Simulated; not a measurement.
# AlGaP2: the cost of one run

Computed with an electronic-structure code (DFT PBE, scalar-relativistic, plane waves, PAW, unless a step's input says otherwise).

### Step 1. Starting point

It takes space group P-4m2 (No. 115, tetragonal). Conventional cell: a = 3.865 Å, b = 3.865 Å, c = 5.456 Å, α = 90.00°, β = 90.00°, γ = 90.00°. Al (site symmetry -4m2) is surrounded by 4 P at 2.36 Å. Ga (site symmetry -4m2) is surrounded by 4 P at 2.37 Å. Around P (site symmetry 2mm) lie 2 Al at 2.36 Å and 2 Ga at 2.37 Å.

Coordinates:

```
CELL_PARAMETERS angstrom
3.86549 0.00000 0.00000
0.00000 3.86549 0.00000
0.00000 0.00000 5.45561
ATOMIC_POSITIONS crystal
Al 0.50000 0.50000 0.50000
Ga 0.00000 0.00000 0.00000
P 0.00000 0.50000 0.25039
P 0.50000 0.00000 0.74961
```

Source of the structure: the Materials Project (structure only).

### Step 2. Quick check of gap, pressure and forces

Input file input.yaml:

```yaml
crystal:
  lattice:
    - [3.86549234, 0.0, 0.0]
    - [0.0, 3.86549234, 0.0]
    - [0.0, 0.0, 5.45560781]
  atoms:
    - { symbol: Al, position: [0.5, 0.5, 0.5] }
    - { symbol: Ga, position: [0.0, 0.0, 0.0] }
    - { symbol: P, position: [0.0, 0.5, 0.2503912] }
    - { symbol: P, position: [0.5, 0.0, 0.7496088] }
basis:
  ecutwfc: 420
kpoints:
  mp_grid: { grid: [6, 6, 4] }
hamiltonian:
  xc: pbe
scf:
  occupations: { method: gaussian, width: 0.1 }
output:
  forces: true
  stress: true
  eigenvalues: true
```

On the command line:

```console
$ dft run input.yaml --threads 1 --pin off --max-ram 2560MiB --backend cpu --events-out ev --progress --plain --runs-dir out
```

**Question.** How long does this run take on 1 thread of AMD EPYC 7R43 (Zen 3), shared host, and how much memory does it need?

About 4.2 s, with a peak of 0.41 GiB.
